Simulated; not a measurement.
# ReB$_{2}$: pressure against volume

ReB$_{2}$, P6_3/mmc, a = 2.889 Å, c = 7.457 Å. The structure is a COD entry; whether it is the stable form wasn't checked. The program: PBEsol, PAW, 420 eV, Γ-centred 12×12×6 mesh on 6 atoms, Gaussian smearing 0.10 eV; no spin polarisation. Shape and atoms are relaxed at each volume; pressure is positive in compression.

```
V (Å³/atom) P (GPa)
      7.908        ?
      8.177    39.88
      8.447    24.49
      8.717    11.30
      8.986    -0.01
      9.256    -9.70
      9.525   -18.00
      9.885   -27.23
```

Q: Take V0 = 8.986 Å³/atom, count pressures from its P0 = -0.01 GPa, fit the third-order Birch–Murnaghan form to the other rows, and predict the missing pressure.

A: With the Eulerian strain f = ½[(V0/V)^(2/3) − 1] and y = (P − P0)/[3f(1 + 2f)^(5/2)], the form is the line y = B0 + 1.5 B0 (B0′ − 4) f. Rows (f, y): 0.03246, 350.0; 0.02105, 350.0; 0.01023, 350.3; -0.00977, 347.3; -0.01905, 346.9; -0.03079, 345.4. Means f = 0.0006883, y = 348.32; Σ(Δf)² = 0.003005, ΣΔfΔy = 0.2371; the slope is their ratio. y = 348.3 + 78.90 f GPa, so B0 = 348.3 GPa and B0′ = 4 + 2 × (78.90)/(3 × 348.3) = 4.15. At V = 7.908, f = 0.04446, y = 351.81 and P = 58.05 GPa. The run gave 57.86 GPa, so the fit is 0.19 GPa too high, a small miss on the scale of the series.

Spin–orbit coupling is left out, which can shift energies with elements as heavy as these.

Wall times with 6 atoms in the input, where recorded: PBEsol fixed-volume relaxation (7 runs), 6.2 to 8 s each; PBEsol cell relaxation, 9.9 s. They ran on 2 threads of Intel Xeon 6975P-C (Granite Rapids). Launch command: `dft run input.yaml --threads 2 --pin off --max-ram 5120MiB --backend cpu --events-out ev --progress --plain --runs-dir out`. This isn't a like-for-like benchmark. The hosts were shared with other jobs. The program was a development build.
